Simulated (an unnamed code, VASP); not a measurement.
This is a calculation of EuS for the unnamed code.

The input input.yaml:

```yaml
crystal:
  lattice:
    - [0.0, 2.9785, 2.9785]
    - [2.9785, 0.0, 2.9785]
    - [2.9785, 2.9785, 0.0]
  atoms:
    - { symbol: Eu, position: [0.0, 0.0, 0.0], spin: 7.0 }
    - { symbol: S, position: [0.5, 0.5, 0.5] }
hamiltonian:
  xc: pbe
  pseudopotentials: { kind: paw }
magnetization:
  spin_polarized: true
kpoints:
  mp_grid: { grid: [8, 8, 8] }
scf:
  occupations: { method: gaussian, width: 0.014 }
output:
  forces: true
  stress: true
  eigenvalues: true
```

Potentials or basis: unnamed-code PAW.

The run is started by

```bash
$ dft run input.yaml --threads 2 --pin off --max-ram 5632MiB --backend cpu --events-out ev --progress --plain --runs-dir out
```

Translate it to VASP 6.6.1. Potentials there: VASP PAW PBE potentials, release 64 (Eu, S).

As run (the cutoff follows the program's own potentials):

INCAR

```
SYSTEM = EuS
PREC = Accurate ; ENCUT = 520
EDIFF = 1E-6 ; ISMEAR = 0
SIGMA = 0.014 ; LREAL = .False.
LASPH = .True. ; NELM = 150
ALGO = Fast ; ISIF = 2
LWAVE = .False. ; LCHARG = .False.
ISPIN = 2 ; MAGMOM = 7 0
LORBIT = 11 ; LMAXMIX = 6
GGA = PE ; NBANDS = 22
```

KPOINTS

```
Automatic mesh
0
Gamma
  8 8 8
  0 0 0
```

File POSCAR:

```
EuS
1.0
    0.0000000000      2.9785000000      2.9785000000
    2.9785000000      0.0000000000      2.9785000000
    2.9785000000      2.9785000000      0.0000000000
Eu S
1 1
Direct
    0.0000000000      0.0000000000      0.0000000000
    0.5000000000      0.5000000000      0.5000000000
```

Potentials or basis: VASP PAW PBE potentials, release 64 (Eu, S).

The run is started by

```bash
$ cat potpaw_PBE.64/Eu/POTCAR potpaw_PBE.64/S/POTCAR > POTCAR
$ mpirun -np 1 vasp_std > vasp.out
```

Both were run:

|  | VASP | unnamed code | unnamed code less VASP |
| --- | --- | --- | --- |
| gap on the k mesh at the Fermi level (eV) | none | none | - |
| pressure (GPa) | -2.8 | -2.5 | +0.31 |
| net moment per atom (μB) | 3.49 | 3.49 | 0.000 |
| size of the moment on the site where the two differ most (μB) | 6.59 | 6.76 | +0.171 |

Site moments also hang on the region over which each program counts them. A gap of «none» marks a metal or a gap that the smearing closes.

Caveats: spin-orbit coupling is left out, which moves the levels of the heavy elements; a cell with one magnetic atom can't hold antiferromagnetic order, which such compounds often take; without U or exact exchange the f levels are misplaced, which can close gaps and shift moments and volumes. The state reached can hang on the start; a lower one may exist. With open d or f shells a metallic result of PBE can be an artefact of self-interaction; +U or a hybrid may open a gap.

Time and hardware:

- unnamed code: 3.3 s of wall time on 2 threads of an Arm Neoverse V2, started by `dft run input.yaml --threads 2 --pin off --max-ram 5632MiB --backend cpu --events-out ev --progress --plain --runs-dir out`.

Each time is that of a single run on a shared host, so it is rough. A time includes anything else that the run computed. The unnamed code was a development build. These times show the scale of the cost.
